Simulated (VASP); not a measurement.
# TlCl (Fm-3m) in VASP: further runs

The runs below take TlCl through relaxation of cell and atoms, with revPBE, revPBE+D2, revPBE+D3, revPBE+D3(BJ), revPBE+D4.

Program: VASP 6.6.1. These are calculated values, not measurements. Logs are shortened: lines on timing, memory, paths and dates and some standing lists are left out, and cuts for length are marked.

## Step 1: The structure

Symmetry: Fm-3m, No. 225, cubic system. Conventional cell: a = 6.439 Å, b = 6.439 Å, c = 6.439 Å, α = 90.00°, β = 90.00°, γ = 90.00°. Around Tl (site symmetry m-3m) lie 6 Cl at 3.22 Å. Around Cl (site symmetry m-3m) lie 6 Tl at 3.22 Å.

The cell comes from a database or a generator and needn't be the stable form of this composition.

## Step 2: Relaxation of cell and atoms, revPBE

File INCAR:

```
SYSTEM = TlCl
  PREC = Accurate
  ENCUT = 600
  EDIFF = 1E-7
  ISMEAR = -1
  SIGMA = 0.05
  LREAL = .False.
  LASPH = .True.
  NELM = 60
  ALGO = Normal
  ISIF = 3
  LWAVE = .False.
  LCHARG = .False.
  GGA = RE
  IBRION = 2
  NSW = 40
  EDIFFG = -0.02
```

File KPOINTS:

```
regular mesh
0
Gamma
  7 7 7
  0 0 0
```

File POSCAR:

```
TlCl
1.0
    0.0000000000      3.2195507644      3.2195507644
    3.2195507644      0.0000000000      3.2195507644
    3.2195507644      3.2195507644      0.0000000000
Tl Cl
1 1
Direct
    0.0000000000      0.0000000000      0.0000000000
    0.5000000000      0.5000000000      0.5000000000
```

Potentials or basis: VASP PAW PBE potentials, release 64 (Tl_d, Cl).

The run is started by

```console
> cat potpaw_PBE.64/Tl_d/POTCAR potpaw_PBE.64/Cl/POTCAR > POTCAR
> mpirun -np 1 vasp_std > vasp.out
```

OUTCAR:

```text
SYSTEM = TlCl
   PREC = Accurate
   ENCUT = 600
   EDIFF = 1E-7
   ISMEAR = -1
   LREAL = .False.
   LASPH = .True.
   NELM = 60
   ISIF = 3
   GGA = RE
   IBRION = 2
   NSW = 40
   EDIFFG = -0.02

 ion  position               nearest neighbor table
   1  0.000  0.000  0.000-   2 3.22   2 3.22   2 3.22   2 3.22   2 3.22   2 3.22
   2  0.500  0.500  0.500-   1 3.22   1 3.22   1 3.22   1 3.22   1 3.22   1 3.22

  LATTYP: Found a face centered cubic cell.
 ALAT       =     6.4391015288

  Lattice vectors:

 A1 = (   0.0000000000,   3.2195507644,   3.2195507644)
 A2 = (   3.2195507644,   0.0000000000,   3.2195507644)
 A3 = (   3.2195507644,   3.2195507644,   0.0000000000)

Analysis of symmetry for initial positions (statically):
=====================================================================
 Subroutine PRICEL returns:
 Original cell was already a primitive cell.

 Routine SETGRP: Setting up the symmetry group for a
 face centered cubic supercell.

 Subroutine GETGRP returns: Found 48 space group operations
 (whereof 48 operations were pure point group operations)
 out of a pool of 48 trial point group operations.

The static configuration has the point symmetry O_h .

Analysis of symmetry for dynamics (positions and initial velocities):
=====================================================================
 Subroutine PRICEL returns:
 Original cell was already a primitive cell.

 Routine SETGRP: Setting up the symmetry group for a
 face centered cubic supercell.

 Subroutine GETGRP returns: Found 48 space group operations
 (whereof 48 operations were pure point group operations)
 out of a pool of 48 trial point group operations.

The dynamic configuration has the point symmetry O_h .

 Subroutine INISYM returns: Found 48 space group operations
 (whereof 48 operations are pure point group operations),
 and found     1 'primitive' translations

----------------------------------------------------------------------------------------

                                     Primitive cell

  volume of cell :      66.7446

  direct lattice vectors                    reciprocal lattice vectors
     0.000000000  3.219550764  3.219550764    -0.155301170  0.155301170  0.155301170
     3.219550764  0.000000000  3.219550764     0.155301170 -0.155301170  0.155301170
     3.219550764  3.219550764  0.000000000     0.155301170  0.155301170 -0.155301170

  length of vectors
     4.553132356  4.553132356  4.553132356     0.268989517  0.268989517  0.268989517

  position of ions in fractional coordinates (direct lattice)
     0.000000000  0.000000000  0.000000000
     0.500000000  0.500000000  0.500000000

  ion indices of the primitive-cell ions
   primitive index   ion index
                 1           1
                 2           2

----------------------------------------------------------------------------------------

 KPOINTS: regular mesh

Automatic generation of k-mesh.
 Grid dimensions read from file:
 generate k-points for:    7    7    7

 Generating k-lattice:

  Cartesian coordinates                     Fractional coordinates (reciprocal lattice)
    -0.022185881  0.022185881  0.022185881     0.142857143  0.000000000  0.000000000
     0.022185881 -0.022185881  0.022185881     0.000000000  0.142857143  0.000000000
     0.022185881  0.022185881 -0.022185881     0.000000000  0.000000000  0.142857143

  Length of vectors
     0.038427074  0.038427074  0.038427074

  Shift w.r.t. Gamma in fractional coordinates (k-lattice)
     0.000000000  0.000000000  0.000000000

 Subroutine IBZKPT returns following result:
 ===========================================

 Found     20 irreducible k-points:

 Following reciprocal coordinates:
            Coordinates               Weight
  0.000000  0.000000  0.000000      1.000000
  0.142857  0.000000  0.000000      8.000000
  0.285714  0.000000  0.000000      8.000000
  0.428571  0.000000  0.000000      8.000000
  0.142857  0.142857  0.000000      6.000000
  0.285714  0.142857  0.000000     24.000000
[... 12 lines left out ...]
 -0.428571  0.428571  0.142857     24.000000
 -0.285714  0.428571  0.142857     24.000000
   k-points           NKPTS =     20   k-points in BZ     NKDIM =     20   number of bands    NBANDS=     14
   number of dos      NEDOS =    301   number of ions     NIONS =      2
   total plane-waves  NPLWV =  46656
   dimension x,y,z NGX =    36 NGY =   36 NGZ =   36
   dimension x,y,z NGXF=    72 NGYF=   72 NGZF=   72
   ions per type =               1   1
   NGX,Y,Z   is equivalent  to a cutoff of  13.14, 13.14, 13.14 a.u.
   NGXF,Y,Z  is equivalent  to a cutoff of  26.29, 26.29, 26.29 a.u.
 SYSTEM =  TlCl
   PREC   = accura    normal or accurate (medium, high low for compatibility)
   ISTART =      0    job   : 0-new  1-cont  2-samecut
   ICHARG =      2    charge: 1-file 2-atom 10-const
   ISPIN  =      1    spin polarized calculation?
   LNONCOLLINEAR =      F non collinear calculations
   LSORBIT =      F    spin-orbit coupling
   LASPH  =      T    aspherical Exc in radial PAW
   ENCUT  =  600.0 eV  44.10 Ry    6.64 a.u.   9.09  9.09  9.09*2*pi/ulx,y,z
   NELM   =     60;   NELMIN=  2; NELMDL= -5     # of ELM steps
   EDIFF  = 0.1E-06   stopping-criterion for ELM
   LREAL  =      F    real-space projection
   EDIFFG = -.2E-01   stopping-criterion for IOM
   NSW    =     40    number of steps for IOM
   IBRION =      2    ionic relax: 0-MD 1-quasi-New 2-CG
   NFREE  =      1    steps in history (QN), initial steepest desc. (CG)
   ISIF   =      3    stress and relaxation
   ISYM   =      2    0-nonsym 1-usesym 2-fastsym
   POTIM  = 0.5000    time-step for ionic-motion
   TEBEG  =    0.0;   TEEND  =   0.0 temperature during run
   PSTRESS=    0.0 pullay stress
   NELECT =      20.0000    total number of electrons
   NUPDOWN=      -1.0000    fix difference up-down
   EMIN   =  10.00;   EMAX   =-10.00  energy-range for DOS
   EFERMI =   0.00;   METHOD = LEGACY
   ISMEAR =    -1;   SIGMA  =   0.05  broadening in eV -4-tet -1-fermi 0-gaus
   EFERMI_NEDOS =   21; number of points for ismear=-14 and -15
   IALGO  =     38    algorithm
   IMIX   =      4    mixing-type and parameters
     AMIX     =   0.40;   BMIX     =  1.00
     AMIX_MAG =   1.60;   BMIX_MAG =  1.00
  volume/ion in A,a.u.               =      33.37       225.21
  Fermi-wavevector in a.u.,A,eV,Ry     =   1.095501  2.070197 16.328665  1.200123
  Thomas-Fermi vector in A             =   2.231826
   LORBIT       =      0    0 simple, 1 ext, 2 COOP (PROOUT), +10 PAW based schemes
   GGA     = RE    functional components
   LHFCALC =     F    Hartree Fock is set to
   AEXX    =    0.0000 exact exchange contribution
   IVDW    =     0    specifies the selected vdW correction
   LEPSILON=     F    determine dielectric tensor
   LRPA    =     F    only Hartree local field effects (RPA)
 conjugate gradient relaxation of ions
 non-spin polarized calculation
  energy-cutoff  :      600.00
  volume of cell :       66.74
 maximum number of plane-waves:      2243
   NGX = 19   NGY = 19   NGZ = 19

--------------------------------------- Ionic step        1  -------------------------------------------

 number of electron      20.0000001 magnetization

 Free energy of the ion-electron system (eV)
  ---------------------------------------------------
  ext. energy  EPLUGINS =         0.00000000
  ---------------------------------------------------
  free energy    TOTEN  =        -5.64377025 eV

  energy without entropy =       -5.64377025  energy(sigma->0) =       -5.64377025

------------------------ aborting loop because EDIFF is reached ----------------------------------------

  FORCE on cell =-STRESS in cart. coord.  units (eV):
  Direction    XX          YY          ZZ          XY          YZ          ZX
  --------------------------------------------------------------------------------------
  -------------------------------------------------------------------------------------
  Total        0.9126645      0.9126645      0.9126645     -0.0000000     -0.0000000      0.0000000
  in kB       21.9081612     21.9081612     21.9081612     -0.0000000     -0.0000000      0.0000000
  external PRESSURE =      21.9081612 kB  Pullay stress =       0.0000000 kB

 VOLUME and BASIS-vectors are now :
 -----------------------------------------------------------------------------
  energy-cutoff  :      600.00
  volume of cell :       66.74
      direct lattice vectors                 reciprocal lattice vectors
     0.000000000  3.219550764  3.219550764    -0.155301170  0.155301170  0.155301170
     3.219550764  0.000000000  3.219550764     0.155301170 -0.155301170  0.155301170
     3.219550764  3.219550764  0.000000000     0.155301170  0.155301170 -0.155301170
[... 73 lines left out ...]
 POSITION                                       TOTAL-FORCE (eV/Angst)
 -----------------------------------------------------------------------------------
      0.00000     -0.00000      0.00000        -0.000000     -0.000000     -0.000000
      3.36191      3.36191      3.36191         0.000000      0.000000      0.000000
 -----------------------------------------------------------------------------------
    total drift:                                0.000000      0.000000      0.000000

  FREE ENERGIE OF THE ION-ELECTRON SYSTEM (eV)
  ---------------------------------------------------
  free  energy   TOTEN  =        -5.6933502865 eV

  energy  without entropy=       -5.6933502865  energy(sigma->0) =       -5.69335029

--------------------------------------- Ionic step        4  -------------------------------------------

 number of electron      20.0000001 magnetization

 Free energy of the ion-electron system (eV)
  ---------------------------------------------------
  ext. energy  EPLUGINS =         0.00000000
  ---------------------------------------------------
  free energy    TOTEN  =        -5.69394254 eV

  energy without entropy =       -5.69394254  energy(sigma->0) =       -5.69394254

 E-fermi :   1.5815     XC(G=0):  -7.3772

 val. band max:        0.5104084767   @ k =   0.4286   0.0000   0.0000
 cond. band min:       3.6681840651   @ k =   0.4286   0.0000   0.0000
 fundamental gap:      3.1577755884
 Fermi energy:         1.5815012107

 k-point     1 :       0.0000    0.0000    0.0000
  band No.  band energies     occupation
      1     -12.5690      2.00000
      2      -9.0658      2.00000
      3      -9.0658      2.00000
      4      -9.0658      2.00000
      5      -9.0421      2.00000
      6      -9.0421      2.00000
      7      -3.1426      2.00000
      8      -0.6767      2.00000
      9      -0.6767      2.00000
     10      -0.6767      2.00000
     11       7.2895      0.00000
     12       7.2895      0.00000
     13       7.2895      0.00000
     14       9.9209      0.00000

 k-point     2 :       0.1429    0.0000    0.0000
  band No.  band energies     occupation
      1     -12.5495      2.00000
      2      -9.0653      2.00000
      3      -9.0631      2.00000
      4      -9.0631      2.00000
      5      -9.0442      2.00000
      6      -9.0442      2.00000
      7      -3.2897      2.00000
      8      -0.6575      2.00000
      9      -0.6575      2.00000
     10      -0.4457      2.00000
[... 330 lines left out ...]
 POSITION                                       TOTAL-FORCE (eV/Angst)
 -----------------------------------------------------------------------------------
      0.00000      0.00000      0.00000        -0.000000      0.000000      0.000000
      3.34816      3.34816      3.34816         0.000000     -0.000000     -0.000000
 -----------------------------------------------------------------------------------
    total drift:                                0.000000      0.000000      0.000000

  FREE ENERGIE OF THE ION-ELECTRON SYSTEM (eV)
  ---------------------------------------------------
  free  energy   TOTEN  =        -5.6939425405 eV

  energy  without entropy=       -5.6939425404  energy(sigma->0) =       -5.69394254

 reached required accuracy - stopping structural energy minimisation
```

Run time: 40 s. Hardware: 1 thread of AMD EPYC 9R45 (Zen 5), shared host; peak memory 0.19 GiB.

What came out:

```
Free energy                            : -5.6939 eV
Relaxed volume                         : 37.53 Å³/atom
Relaxed cell                           : a = 4.735 Å, b = 4.735 Å, c = 4.735 Å, α = 60.00°, β = 60.00°, γ = 60.00°
Space group after relaxing (to 0.05 Å) : Fm-3m (No. 225)
Energy gained by relaxing              : 25.1 meV/atom
Ionic steps                            : 4
Pressure after relaxing                : 0.0 GPa
Band gap on the k mesh                 : 3.16 eV, direct
```

The path:
```csv
step,energy change (eV),largest force (eV/Å),pressure (GPa),volume (Å³)
1,0.0000,0.0000,2.19,66.74
2,-0.0411,0.0000,0.82,71.25
3,-0.0496,0.0000,-0.18,76.00
4,-0.0502,0.0000,-0.02,75.07
```

Final structure:
```cif
data_structure
_symmetry_space_group_name_H-M 'P 1'
_symmetry_Int_Tables_number 1
_cell_length_a 4.7350
_cell_length_b 4.7350
_cell_length_c 4.7350
_cell_angle_alpha 60.000
_cell_angle_beta 60.000
_cell_angle_gamma 60.000
_cell_volume 75.07
loop_
_atom_site_label
_atom_site_type_symbol
_atom_site_fract_x
_atom_site_fract_y
_atom_site_fract_z
_atom_site_occupancy
Tl1 Tl 0.00000 0.00000 0.00000 1
Cl1 Cl 0.50000 0.50000 0.50000 1
```

Levels at points of the mesh, in eV from the valence-band top:
| k point | band 8 | band 9 | band 10 | band 11 | band 12 | band 13 |
| --- | --- | --- | --- | --- | --- | --- |
| (0.00, 0.00, 0.00) | -1.19 | -1.19 | -1.19 | 6.78 | 6.78 | 6.78 |

Caveat: the PAW data sets were made with another functional, which shifts forces and pressure a little; spin-orbit coupling is left out, which as a rule narrows the gap of such compounds by several tenths of an eV; an odd mesh through Γ misses points on the zone boundary, where band edges often lie.

## Step 3: Relaxation of cell and atoms, revPBE+D2

Edit INCAR of step 2 so:

```diff
@@ -14,2 +14,3 @@
   GGA = RE
+  IVDW = 1
   IBRION = 2
```

KPOINTS is that of step 2.

POSCAR is that of step 2.

Potentials or basis: VASP PAW PBE potentials, release 64 (Tl_d, Cl).

The run is started by

```console
> cat potpaw_PBE.64/Tl_d/POTCAR potpaw_PBE.64/Cl/POTCAR > POTCAR
> mpirun -np 1 vasp_std > vasp.out
```

Wall time 13 s (1 thread of AMD EPYC 9R45 (Zen 5), shared host); peak memory 0.18 GiB.

Results (log left out):

| Property | Result |
| --- | --- |
| Free energy | -6.5033 eV |
| Pressure after relaxing | 0.0 GPa |
| Band gap on the k mesh | 2.88 eV, direct |
| Dispersion energy per atom | -0.430 eV |

Final structure:
```
CELL_PARAMETERS angstrom
0.00000 3.21955 3.21955
3.21955 0.00000 3.21955
3.21955 3.21955 0.00000
ATOMIC_POSITIONS crystal
Tl 0.00000 0.00000 0.00000
Cl 0.50000 0.50000 0.50000
```

Levels at points of the mesh, in eV from the valence-band top:
```
           k point  band 6  band 7  band 8  band 9  band 10  band 11  band 12  band 13  band 14
(0.00, 0.00, 0.00)   -9.67   -3.83   -1.71   -1.71    -1.71     7.09     7.09     7.09     9.23
```

Caveat: the relaxation stopped at its first step, so nothing moved; the PAW data sets were made with another functional, which shifts forces and pressure a little; spin-orbit coupling is left out, which as a rule narrows the gap of such compounds by several tenths of an eV; an odd mesh through Γ misses points on the zone boundary, where band edges often lie.

[end of part 1 of 2]
